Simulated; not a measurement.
Two states of Ca2CuCl2O2

```
Cu O Ca Cl
1.0
    -1.91015    1.91015    7.39899
     1.91015   -1.91015    7.39899
     1.91015    1.91015   -7.39899
Cu O Ca Cl
1 2 2 2
Direct
  0.00000 0.00000 0.00000
  0.50000 0.00000 0.50000
  0.00000 0.50000 0.50000
  0.39570 0.39570 0.00000
  0.60430 0.60430 0.00000
  0.18260 0.18260 0.00000
  0.81740 0.81740 0.00000
```

The numbers come from plane-wave PAW DFT: r2SCAN, with U_eff = 6.73 eV on Cu d (all-electron-ortho-atomic projectors), 500 eV, 7×7×7 Γ-centred k points, fermi-dirac occupations (width 0.1 eV). Nothing was relaxed.

State A: Cu1 down (collinear spin). State B: no moments (no spin polarisation).

Problem. Which state is lower, and how do they differ?

Solution. State A is lower by 34.2 meV an atom at zero smearing; in free energy at this smearing B lies +32.2 meV an atom from A.

```tsv
state	free energy (meV/atom)	largest moment in a small sphere (μB)	net moment (μB/cell)	gap on mesh (eV)	pressure (GPa)	largest force (eV/Å)
A	0.0	0.75	0.99	0.39	4.2	0.06
B	32.2	0.00	0.00	metal	3.5	0.09
```

Origin: a database entry at a rescaled volume. Caveats: the mesh misses a band edge that the path finds; odd electron count without spin polarisation, so a magnetic state may lie lower; the k mesh is coarse if the cell is a metal.

Cost: of two timed runs behind this (inputs of 7 atoms), the shorter took 1.7 min of wall time and the longer 13 min, on one thread (processor not recorded). The program was a development build.
